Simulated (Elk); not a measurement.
CdTe under changes of volume

One of the cells (32.922 Å³/atom); the others are scaled copies at fixed shape and fractional positions:

```xyz
2
Lattice="0.0000 3.2050 3.2050 3.2050 0.0000 3.2050 3.2050 3.2050 0.0000" Properties=species:S:1:pos:R:3 pbc="T T T"
Te    4.8075    4.8075    4.8075
Cd    0.0000    0.0000    0.0000
```

- Program: Elk 11.2.3 (patched build)
- Functional: LDA
- Potentials or basis: APW+lo converged
- rgkmax: 10
- k mesh: 7 × 7 × 7
- Occupations: fermi-dirac, width 0.05 eV
- Spin: no spin polarisation

```csv
volume (Å³/atom),energy over the lowest point (meV/atom),gap on the mesh (eV)
30.947,19.33,0.80
31.605,8.23,0.73
32.263,1.93,0.67
32.922,0.00,0.61
33.580,1.78,0.55
34.239,7.00,0.49
34.897,?,?
```

Question: What does the run at 34.897 Å³/atom give?

Answer: Energy over the lowest point 15.17 meV/atom; gap on the mesh 0.43 eV.

Worked out: A Birch-Murnaghan fit of order 3 (a polynomial in V^(-2/3)) to the other rows has its minimum at 32.92 Å³/atom with B0 = V·E''(V) = 46 GPa and B' = 5.1. It gives 15.17 meV/atom at 34.897 Å³/atom, against the run's 15.17. A straight line through the other rows of the gap, of slope -3.04 eV per unit of ln V (its deformation potential), extrapolates to 0.43 eV, against the run's 0.43.

Energies are extrapolated to zero smearing.

Caveats: spin-orbit coupling is left out, which moves the levels of the heavy elements; some core charge leaks from the spheres.

Timing: 7 timed runs behind this (LDA equation of state; inputs of 2 atoms) needed 1.9 to 2.2 min of wall time each (median 2 min), on 4 threads of Intel Xeon at 2.5 GHz (Skylake/Cascade Lake). Launch command: `OMP_NUM_THREADS=4 elk`. The hosts were shared with other jobs.
